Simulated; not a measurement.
A 10-atom cell of In₂S₃ (R-3c) from a materials database, relaxed with r2SCAN. Around In lie 6 S at 2.57–2.71 Å; around S lie 4 In at 2.57–2.71 Å.

Space group R-3c:H (No. 167). a = 6.603 Å, b = 6.603 Å, c = 17.719 Å, α = 90.00°, β = 90.00°, γ = 120.00°

| atom | site | symmetry | x | y | z |
| --- | --- | --- | --- | --- | --- |
| In | 12c | 3. | 0.0000 | 0.0000 | 0.3544 |
| S | 18e | .2 | 0.2996 | 0.2996 | 0.2500 |

3 runs of the program on this cell differ in the functional (and in the settings that go with it). Levels are in eV from each run's valence top; v1 is the last filled band, c1 the first empty one.

Run A, mean stress 0.0 GPa (compression positive):

| point | v2 | v1 | c1 | c2 |
| --- | --- | --- | --- | --- |
| Γ | -0.23 | -0.23 | 1.01 | 2.70 |
| T | -0.30 | -0.30 | 2.54 | 2.54 |
| H₂ | -0.35 | -0.35 | 2.94 | 2.94 |
| L | -0.18 | -0.18 | 2.66 | 2.66 |

Run B, mean stress -0.8 GPa (compression positive):

| point | v2 | v1 | c1 | c2 |
| --- | --- | --- | --- | --- |
| Γ | -0.24 | -0.24 | 2.02 | 3.97 |
| T | -0.32 | -0.32 | 3.79 | 3.79 |
| H₂ | -0.36 | -0.36 | 4.19 | 4.19 |
| L | -0.20 | -0.20 | 3.89 | 3.89 |

Run C, mean stress +0.8 GPa (compression positive):

| point | v2 | v1 | c1 | c2 |
| --- | --- | --- | --- | --- |
| Γ | -0.23 | -0.23 | 1.09 | 3.04 |
| T | -0.30 | -0.30 | 2.85 | 2.85 |
| H₂ | -0.35 | -0.35 | 3.23 | 3.23 |
| L | -0.19 | -0.19 | 2.95 | 2.95 |

**Question.** Match the runs to r2SCAN, DDH-PBE0, PBE0.

**Answer.** A is r2SCAN, B is PBE0, C is DDH-PBE0. In order of the gap: r2SCAN 1.01, DDH-PBE0 1.09, PBE0 2.02 eV. The stress vanishes for r2SCAN, which relaxed the cell.

Spin-unpolarised throughout; all numbers are computed.

No spin-orbit coupling is included; it can move band edges with weight on the heavy atoms by tenths of an eV.

The stress of a hybrid is loosely converged in these runs.

Timing: 7 timed runs behind this (inputs of 10 atoms) took 14 s to 2.6 min of wall time each (median 39 s), on 2 threads of AMD EPYC 7R13 (Zen 3), plus one NVIDIA H100 GPU for 3 of the runs. For example: PBE band structure, 14 s on 2 threads; PBE relaxation, 18 s on 2 threads; r2SCAN single point, 19 s on 2 threads; r2SCAN relaxation, 39 s on 2 threads; PBE0 single point, 2 min on one NVIDIA H100 GPU, with 2 threads. The times give a sense of scale, and aren't a controlled comparison. The hosts were shared, and the program was a development build.
